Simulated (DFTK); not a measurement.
# InRh (Pm-3m) in DFTK: equation of state

How stiff is InRh in PBEsol, and what volume does it want? The cell is scaled to several volumes.

All numbers are computed with DFTK 0.8.2; they aren't measurements. Logs are shortened: lines on timing, memory, paths and dates and some standing lists are left out, and cuts for length are marked.

### Step 1. The structure

The structure is cubic, space group Pm-3m (No. 221). The conventional cell has a = 3.196 Å, b = 3.196 Å, c = 3.196 Å, α = 90.00°, β = 90.00°, γ = 90.00°. In (site symmetry m-3m) is surrounded by 8 Rh at 2.77 Å. Around Rh (site symmetry m-3m) lie 8 In at 2.77 Å.

### Step 2. Equation of state, PBEsol

run.jl

```julia
using DFTK
using PseudoPotentialData
using Unitful, UnitfulAtomic
using LinearAlgebra, Printf
include("save.jl")
disable_threading()

# lattice vectors are the columns
lattice = austrip(1u"Å") * [         3.196            0.0            0.0;
                      0.0          3.196            0.0;
                      0.0            0.0          3.196]
symbols   = [:In, :Rh]
positions = [[0.5, 0.5, 0.5],
             [0.0, 0.0, 0.0]]
pseudopotentials = PseudoFamily("dojo.nc.sr.pbesol.v0_4_1.standard.upf")
elements = Dict(s => ElementPsp(s, pseudopotentials) for s in unique(symbols))
atoms    = [elements[s] for s in symbols]

build_model(lattice, positions; symmetries=true) =
    model_DFT(lattice, atoms, positions;
              functionals=PBEsol(),
              temperature=austrip(0.05u"eV"),
              smearing=Smearing.FermiDirac(),
              symmetries)
Ecut  = 44.0  # hartree
kgrid = [8, 8, 8]
tol   = 1e-6
to_GPa = ustrip(uconvert(u"GPa", 1u"hartree/bohr^3"))

results["points"] = []
for scale in [0.94, 0.96, 0.98, 1.0, 1.02, 1.04, 1.06]
    println("\n=== scale = ", scale)
    model = build_model(cbrt(scale) * lattice, positions)
    basis = PlaneWaveBasis(model; Ecut, kgrid)
    t0 = time()
    scfres = self_consistent_field(basis;
                                   tol,
                                   nbandsalg=AdaptiveBands(model; n_bands_converge=20))
    seconds = time() - t0
    @printf "SCF: %d iterations, %.1f s\n" scfres.n_iter seconds
    forces = compute_forces_cart(scfres)
    stress = compute_stresses_cart(scfres)
    @printf "V = %.5f Å^3  F = %.8f Ha  max force = %.5f eV/Å  p = %.4f GPa\n" ustrip(auconvert(u"Å^3", model.unit_cell_volume)) scfres.energies.total ustrip(auconvert(u"eV/Å", maximum(norm, forces))) (-tr(stress) / 3 * to_GPa)
    push!(results["points"], save_scf!(scfres; forces, stress, d=Dict{String,Any}("seconds" => seconds, "n_matvec" => get(scfres, :n_matvec, 0))))
end

# third-order Birch-Murnaghan fit in x = V^(-2/3)
V = [0.94, 0.96, 0.98, 1.0, 1.02, 1.04, 1.06] * abs(det(lattice))
E = [p["total"] for p in results["points"]]
x = V .^ (-2 / 3)
c = [x .^ 0 x x .^ 2 x .^ 3] \ E
Δ = c[3]^2 - 3c[2] * c[4]
if Δ > 0
    x0 = (-c[3] + sqrt(Δ)) / 3c[4]
    B0 = 4 / 9 * x0^(7 / 2) * (2c[3] + 6c[4] * x0)
    @printf "V0 = %.4f Å^3  B0 = %.2f GPa\n" ustrip(auconvert(u"Å^3", x0^(-3 / 2))) B0 * to_GPa
end
```

Potentials or basis: dojo.nc.sr.pbesol.v0_4_1.standard.upf (PBEsol).

On the command line:

```sh
$ julia --threads=1 run.jl  # save.jl only writes the numbers to a file and isn't shown; printed stress counts tension as positive; times include loading and compiling
```

Standard output:

```text
=== scale = 0.94
n     Energy            log10(ΔE)   log10(Δρ)   Diag   Δtime
---   ---------------   ---------   ---------   ----   ------
  1   -183.5121303661                   -0.78    6.6    10.3s
  2   -183.5379383428       -1.59       -1.17    1.1    3.90s
  3   -183.5420244321       -2.39       -1.58    2.6    4.90s
  4   -183.5424504751       -3.37       -2.08    1.0    3.45s
  5   -183.5424940709       -4.36       -2.58    2.3    4.83s
  6   -183.5424972347       -5.50       -3.29    2.2    4.29s
  7   -183.5424974379       -6.69       -3.70    2.9    4.92s
  8   -183.5424974519       -7.85       -4.35    1.7    3.84s
  9   -183.5424974538       -8.72       -4.77    2.9    4.80s
 10   -183.5424974540       -9.71       -5.77    2.0    4.26s
[... 63 further cycles ...]
  3   -183.5417517724       -2.25       -1.50    2.6    4.69s
  4   -183.5424628150       -3.15       -1.95    1.2    3.58s
  5   -183.5425385257       -4.12       -2.40    1.8    4.05s
  6   -183.5425454014       -5.16       -3.10    2.1    4.42s
  7   -183.5425458258       -6.37       -3.44    2.7    4.95s
  8   -183.5425458752       -7.31       -4.02    1.5    4.27s
  9   -183.5425458824       -8.14       -4.42    2.5    5.32s
 10   -183.5425458832       -9.09       -5.37    1.7    4.11s
 11   -183.5425458832      -10.55       -5.51    3.4    5.57s
 12   -183.5425458832      -11.08       -6.62    1.1    3.58s
SCF: 12 iterations, 58.1 s
V = 34.60399 Å^3  F = -183.54254588 Ha  max force = 0.00000 eV/Å  p = -9.1974 GPa
V0 = 32.5352 Å^3  B0 = 173.95 GPa
```

It took 11 min on 1 thread of Intel Xeon Platinum 8488C (Sapphire Rapids), shared host; peak memory 1.8 GiB.

What came out:

| Property | Result |
| --- | --- |
| Equilibrium volume | 16.27 Å³/atom |
| Bulk modulus | 174 GPa |
| Pressure derivative of the bulk modulus | 5.1 |

Energy against volume, from the lowest point:
```
volume (Å³/atom)  energy (meV/atom)
          15.343              32.04
          15.670              12.79
          15.996               2.44
          16.323               0.00
          16.649               4.53
          16.976              15.24
          17.302              31.38
```

### Step 3. Single point, PBEsol, 15.34 Å³/atom (volume scaled by 0.94)

run.jl is that of step 2.

Potentials or basis: dojo.nc.sr.pbesol.v0_4_1.standard.upf (PBEsol).

On the command line:

```sh
$ julia --threads=1 run.jl  # one pass of the loop, scale = 0.94; save.jl only writes the numbers to a file and isn't shown; printed stress counts tension as positive; times include loading and compiling
```

Run time: 59 s. Hardware: 1 thread of Intel Xeon Platinum 8488C (Sapphire Rapids), shared host.

Results (log left out):

```yaml
Free_energy: -4994.4458 eV
Pressure: 11.7 GPa
Band_gap_on_the_k_mesh: none (metal or under the smearing width)
```

### Step 4. Single point, PBEsol, 15.67 Å³/atom (volume scaled by 0.96)

run.jl is that of step 3.

On the command line:

```sh
$ julia --threads=1 run.jl  # one pass of the loop, scale = 0.96; save.jl only writes the numbers to a file and isn't shown; printed stress counts tension as positive; times include loading and compiling
```

Wall time 54 s (1 thread of Intel Xeon Platinum 8488C (Sapphire Rapids), shared host).

The run converged. Its results:

```
Free energy            : -4994.4843 eV
Pressure               : 7.1 GPa
Band gap on the k mesh : none (metal or under the smearing width)
```

### Step 5. Single point, PBEsol, 16.00 Å³/atom (volume scaled by 0.98)

run.jl is that of step 4.

On the command line:

```sh
$ julia --threads=1 run.jl  # one pass of the loop, scale = 0.98; save.jl only writes the numbers to a file and isn't shown; printed stress counts tension as positive; times include loading and compiling
```

Wall time 58 s (1 thread of Intel Xeon Platinum 8488C (Sapphire Rapids), shared host).

It converged, with:

```yaml
Free_energy: -4994.5050 eV
Pressure: 3.0 GPa
Band_gap_on_the_k_mesh: none (metal or under the smearing width)
```

### Step 6. Single point, PBEsol, 16.32 Å³/atom

run.jl is that of step 5.

Potentials or basis: dojo.nc.sr.pbesol.v0_4_1.standard.upf (PBEsol).

On the command line:

```sh
$ julia --threads=1 run.jl  # one pass of the loop, scale = 1.0; save.jl only writes the numbers to a file and isn't shown; printed stress counts tension as positive; times include loading and compiling
```

Wall time 57 s (1 thread of Intel Xeon Platinum 8488C (Sapphire Rapids), shared host).

It converged, with:

| Quantity | Value |
| --- | --- |
| Free energy | -4994.5099 eV |
| Pressure | -0.6 GPa |
| Band gap on the k mesh | none (metal or under the smearing width) |

### Step 7. Single point, PBEsol, 16.65 Å³/atom (volume scaled by 1.02)

run.jl is that of step 6.

On the command line:

```sh
$ julia --threads=1 run.jl  # one pass of the loop, scale = 1.02; save.jl only writes the numbers to a file and isn't shown; printed stress counts tension as positive; times include loading and compiling
```

Run time: 58 s. Hardware: 1 thread of Intel Xeon Platinum 8488C (Sapphire Rapids), shared host.

It converged, with:

```yaml
Free_energy: -4994.5008 eV
Pressure: -3.9 GPa
Band_gap_on_the_k_mesh: none (metal or under the smearing width)
```

### Step 8. Single point, PBEsol, 16.98 Å³/atom (volume scaled by 1.04)

run.jl is that of step 7.

On the command line:

```sh
$ julia --threads=1 run.jl  # one pass of the loop, scale = 1.04; save.jl only writes the numbers to a file and isn't shown; printed stress counts tension as positive; times include loading and compiling
```

It took 57 s on 1 thread of Intel Xeon Platinum 8488C (Sapphire Rapids), shared host.

It converged, with:

```yaml
Free_energy: -4994.4794 eV
Pressure: -6.7 GPa
Band_gap_on_the_k_mesh: none (metal or under the smearing width)
```

### Step 9. Single point, PBEsol, 17.30 Å³/atom (volume scaled by 1.06)

run.jl is that of step 8.

Potentials or basis: dojo.nc.sr.pbesol.v0_4_1.standard.upf (PBEsol).

On the command line:

```sh
$ julia --threads=1 run.jl  # one pass of the loop, scale = 1.06; save.jl only writes the numbers to a file and isn't shown; printed stress counts tension as positive; times include loading and compiling
```

It took 58 s on 1 thread of Intel Xeon Platinum 8488C (Sapphire Rapids), shared host.

The run converged. Its results:

```yaml
Free_energy: -4994.4471 eV
Pressure: -9.2 GPa
Band_gap_on_the_k_mesh: none (metal or under the smearing width)
```
